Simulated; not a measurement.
Input file:

```yaml
crystal:
  lattice:
    - [3.697, 0.0, 0.0]
    - [0.0, 3.697, 0.0]
    - [0.0, 0.0, 3.659]
  atoms:
    - { symbol: Cu, position: [0.0, 0.5, 0.5] }
    - { symbol: Cu, position: [0.5, 0.0, 0.5] }
    - { symbol: Cu, position: [0.5, 0.5, 0.0] }
    - { symbol: Pd, position: [0.0, 0.1014335948, 0.0] }
basis:
  ecutwfc: 420
kpoints:
  mp_grid: { grid: [10, 10, 10] }
hamiltonian:
  xc: pbe
scf:
  occupations: { method: gaussian, width: 0.1 }
output:
  forces: true
  stress: true
  eigenvalues: true
```

It can be run as
```bash
dft run input.yaml --threads 1 --pin off --backend cpu --events-out ev --progress --plain --runs-dir out  # memory cap (--max-ram) not shown
```

Method: DFT PBE, scalar-relativistic, plane waves, PAW.

Part of what the program printed, abridged:

```
Pseudopotentials: kind: paw
Pseudopotential: Cu, paw, valence charge 19, recommended cutoff 420 eV (normal)
Pseudopotential: Pd, paw, valence charge 18, recommended cutoff 420 eV (normal)
Functional definition: PBE
Crystal: 4 atoms, lattice volume = 50.011 Å³
Basis set: ecut = 420 eV, 981 PW (Γ), exchange–correlation on 50×50×50 points (8 copies of the dense FFT grid, shifted against one another)
Bands: 45, of which v1, the nominal top of the filled ones, is band 38 counted from 1 (37 counted from 0)
Symmetry: 4 space group operations
Space group: Pmm2 (ITA 25), of the structure as read, at distance tolerance 3.7e-5 Å
k-points: 216 of 1000 (time reversal used)
Initial density: superposition of atomic densities (neutral atoms: chi_scale 0, normalization atom), corrected by the library's trained network
Initial wavefunctions: pseudopotential atomic-orbital guess
Functional: x = pbe(κ = 0.804, μ = 0.21951497), c = pbe(β = 0.06672455)
SCF iter   1: F=—  HF=-26847.979627 eV  |F-HF|=—  |Δ(HF+E_count)|=         —  Δρ=3.81e-3  dr2=7.43e-3  ethr=1.77e-3  ⟨swp⟩=5.8  Hψ=36344  notcnv=0  defer=116
SCF iter   2: F=—  HF=-26847.978366 eV  |F-HF|=—  |Δ(HF+E_count)|=   1.26e-3  Δρ=1.78e-3  dr2=1.82e-3  ethr=9.91e-6  ⟨swp⟩=2.0  Hψ=12268  notcnv=0  defer=125
SCF iter   3: F=—  HF=-26847.978191 eV  |F-HF|=—  |Δ(HF+E_count)|=   1.75e-4  Δρ=6.69e-4  dr2=2.27e-4  ethr=2.43e-6  ⟨swp⟩=1.5  Hψ=11056  notcnv=0  defer=125
SCF iter   4: F=—  HF=-26847.978157 eV  |F-HF|=—  |Δ(HF+E_count)|=   3.40e-5  Δρ=2.59e-4  dr2=3.69e-5  ethr=3.02e-7  ⟨swp⟩=2.0  Hψ=12396  notcnv=0  defer=125
SCF iter   5: F=—  HF=-26847.978165 eV  |F-HF|=—  |Δ(HF+E_count)|=   8.26e-6  Δρ=6.42e-5  dr2=2.60e-6  ethr=4.92e-8  ⟨swp⟩=2.0  Hψ=13488  notcnv=0  defer=125
SCF iter   6: F=—  HF=-26847.978164 eV  |F-HF|=—  |Δ(HF+E_count)|=   8.55e-7  Δρ=2.47e-5  dr2=4.61e-7  ethr=3.47e-9  ⟨swp⟩=2.0  Hψ=15146  notcnv=0  defer=125
SCF iter   7: F=-26847.978164 eV  HF=-26847.978164 eV  |F-HF|=5.42e-8  |Δ(HF+E_count)|=   2.38e-8  Δρ=1.14e-5  dr2=7.80e-8  ethr=1.33e-10  ⟨swp⟩=7.8  Hψ=41321  notcnv=0
SCF 1 converged in 7 iterations: F = -26847.978164 eV  dr2 = 7.80e-8
SCF converged after 7 iterations
Free energy (F): -26847.978164 eV
Harris-Foulkes:  -26847.978164 eV  (|F-HF|=5.42e-8)
Internal energy: -26847.971195 eV  (E = F + TS)
E sigma→0 (E₀):  -26847.974680 eV
Entropy (-TS):   -0.006969 eV (-1.742 meV/atom)
Fermi energy:    17.627292 eV
--- Per-component energies (eV) ---
  E_band       = -1190.782451
  E_kinetic    = 1418.224550
  E_local      = -14170.093866  (includes V_loc(G=0)·N_el)
  E_nonlocal   = 1391.542264
  E_hartree    = 6210.915906
  E_xc         = -438.479079
  E_vxc        = -559.891830  (∫ρ·V_xc dr)
  E_paw        = -8743.018677  (= ΣΔE_a)
  E_vpaw       = -1692.410119  (= ΣTr[D̂ρ^β])
  E_aug_tail   = 0.000971  (compensation charges beyond the density's cutoff)
  E_ewald      = -12517.063265
  E_smearing   = -0.006969  (= −TS)
--- Forces (eV/Å), atoms counted from 1 ---
  atom   1  Cu     0.00000000     2.28617078     0.00000000
  atom   2  Cu     0.00000000    -0.10684222     0.00000000
  atom   3  Cu     0.00000000     2.12353511     0.00000000
  atom   4  Pd     0.00000000    -4.30281499     0.00000000
--- Stress (GPa, compression-positive) ---
       13.123146       0.000000       0.000000
        0.000000      11.802249       0.000000
        0.000000       0.000000      14.299231
  P = ⅓ Tr σ = 13.0749 GPa (130.749 kbar)
--- Band table (eV; the first three rows and the last of 216) ---
  k-point 0: bands = ["-94.5952", "-94.5821", "-94.5019", "-66.6614", "-52.0013", "-52.0001", "-51.9730", "-51.9573", "-51.9544", "-51.9485", "-51.8969", "-51.8629", "-51.8609", "-32.4251", "-32.4243", "-32.3949", "8.9532", "12.3681", "12.3928", "13.0683", "13.1745", "13.1789", "13.3191", "14.7856", "14.8417", "15.0520", "15.6552", "15.8821", "16.2811", "16.3733", "16.3966", "16.4259", "16.4471", "16.7259", "16.9850", "17.0429", "17.0495", "19.6680", "19.8818", "20.3262", "25.2097", "25.8412", "26.1001", "30.0609", "30.1435"]
  k-point 1: bands = ["-94.5951", "-94.5822", "-94.5019", "-66.6613", "-52.0003", "-51.9990", "-51.9722", "-51.9582", "-51.9555", "-51.9489", "-51.8974", "-51.8632", "-51.8609", "-32.4260", "-32.4243", "-32.3949", "9.0774", "12.4067", "12.4440", "13.0844", "13.2120", "13.2190", "13.3741", "14.8025", "14.8124", "15.0828", "15.6198", "15.8631", "16.0955", "16.2515", "16.2519", "16.4274", "16.4881", "16.6631", "16.8446", "17.0299", "17.0799", "19.2151", "20.0541", "20.5960", "25.2358", "25.8476", "26.9425", "29.8131", "29.8471"]
  k-point 2: bands = ["-94.5948", "-94.5825", "-94.5020", "-66.6613", "-51.9974", "-51.9956", "-51.9699", "-51.9608", "-51.9583", "-51.9499", "-51.8987", "-51.8642", "-51.8609", "-32.4281", "-32.4243", "-32.3947", "9.4439", "12.5034", "12.5824", "13.1454", "13.2947", "13.3204", "13.5471", "14.6961", "14.8839", "15.1723", "15.4134", "15.7060", "15.8444", "15.8933", "16.1573", "16.3458", "16.4286", "16.5378", "16.5709", "17.0334", "17.0944", "17.9413", "20.9525", "21.2436", "25.2915", "25.8752", "28.7326", "28.9670", "29.1529"]
  k-point 215: bands = ["-94.5939", "-94.5831", "-94.5022", "-66.6608", "-52.0090", "-52.0075", "-51.9663", "-51.9558", "-51.9552", "-51.9461", "-51.8991", "-51.8607", "-51.8587", "-32.4317", "-32.4298", "-32.3991", "12.1851", "12.2708", "12.2712", "13.3328", "14.2886", "14.6766", "14.6810", "14.9268", "14.9806", "14.9824", "14.9883", "15.0079", "16.2048", "16.2670", "16.2764", "16.3140", "16.4259", "16.5287", "16.5364", "17.0525", "17.4199", "17.5284", "17.7227", "17.7339", "22.3143", "22.3669", "22.4095", "23.1383", "37.3242"]
```

The run converged.

The PBE single point behind this (4 atoms in its input) took 43 s (wall time) on one thread (processor not recorded). The program was a development build.
